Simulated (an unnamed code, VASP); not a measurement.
# One calculation of ZrS, two programs

```
CELL_PARAMETERS angstrom
0.00000 2.62500 2.62500
2.62500 0.00000 2.62500
2.62500 2.62500 0.00000
ATOMIC_POSITIONS crystal
Zr 0.00000 0.00000 0.00000
S 0.50000 0.50000 0.50000
```

Alike in both runs: task single point; functional BLYP; dispersion D4; k mesh 9 × 9 × 9; occupations gaussian, width 0.05 eV; collinear spin.

```csv
,VASP,unnamed code
version,VASP 6.6.1,unnamed code
potentials or method,"VASP PAW PBE potentials, release 64 (Zr_sv, S), cutoff 520 eV","all-electron LAPW, point nuclei"
```

```tsv
	VASP	unnamed code	unnamed code less VASP
gap on the k mesh at the Fermi level (eV)	none	none	-
pressure (GPa)	-0.5	-0.6	-0.16
net moment per atom (μB)	0.00	0.00	0.000
dispersion energy (meV/atom)	-616.8	-616.9	-0.14
```

A gap of «none» marks a metal or a gap that the smearing closes. The unnamed code ran all-electron here, so the differences hold the error of VASP's frozen core and of both bases.

Caveats: pairwise dispersion overbinds metals, which lowers pressure and volume; the PAW data sets were made with another functional, which shifts forces and pressure a little (VASP); the starting moments weren't kept (unnamed code).

Run times:

|  | VASP | unnamed code |
| --- | --- | --- |
| wall time | not given | 30 s |
| run on | 1 core | 1 thread |
| processor | Intel Xeon 6975P-C (Granite Rapids) | AMD EPYC 7R43 (Zen 3) |
| launch command | `mpirun -np 1 vasp_std > vasp.out` | `dft run input.yaml --threads 1 --pin off --max-ram 2560MiB --backend cpu --events-out ev --progress --plain --runs-dir out` |

Each time is that of a single run on a host shared with other jobs, which can slow it. A run may also have computed things that aren't shown. The unnamed code was a development build. These times show the scale of the cost.
